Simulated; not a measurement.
Here is a calculation.

Contents of input.yaml:

```yaml
crystal:
  lattice:
    - [2.675063, 0.0, 0.0]
    - [0.0, 5.269478, 0.0]
    - [0.0, 0.0, 2.8221]
  atoms:
    - { symbol: As, position: [0.0, 0.0, 0.000613] }
    - { symbol: Ga, position: [0.0, 0.5, 0.649387] }
kpoints:
  mp_grid: { grid: [8, 4, 7] }
scf:
  occupations: { method: fermi_dirac, width: 0.05 }
hamiltonian:
  xc: pbe
  pseudopotentials: { kind: all_electron, lapw: { basis_error: 0.002 } }
output:
  forces: true
  stress: true
elastic:
  mode: clamped_ion
  stencil: two_point
```

Potentials or basis: all-electron LAPW, scalar-relativistic.

Run with:

```bash
$ dft run input.yaml --threads 1 --pin off --max-ram 3072MiB --backend cpu --events-out ev --progress --plain --runs-dir out
```

Q: Estimate the Voigt bulk modulus.

A: 61 GPa.

Q: Estimate the largest force.

A: 0.012 eV/Å.

Stress tensor (GPa, compression positive):
```
 1.77  0.00  0.00
 0.00 -0.89  0.00
 0.00  0.00 -1.23
```

Caveat: the k mesh is thin for a metal, which can move the energy by tens of meV per atom; a metal's response needs a denser mesh; the elastic tensor has a negative eigenvalue, so either the cell is unstable as it stands or the mesh is too thin.

Cost: the PBE elastic-constant run behind this (2 atoms in its input) took 9.5 min (wall time) on one thread of Intel Xeon at 2.5 GHz (Skylake/Cascade Lake), with a peak memory of 0.4 GiB. The host was shared, so the time is rough. The program was a development build.
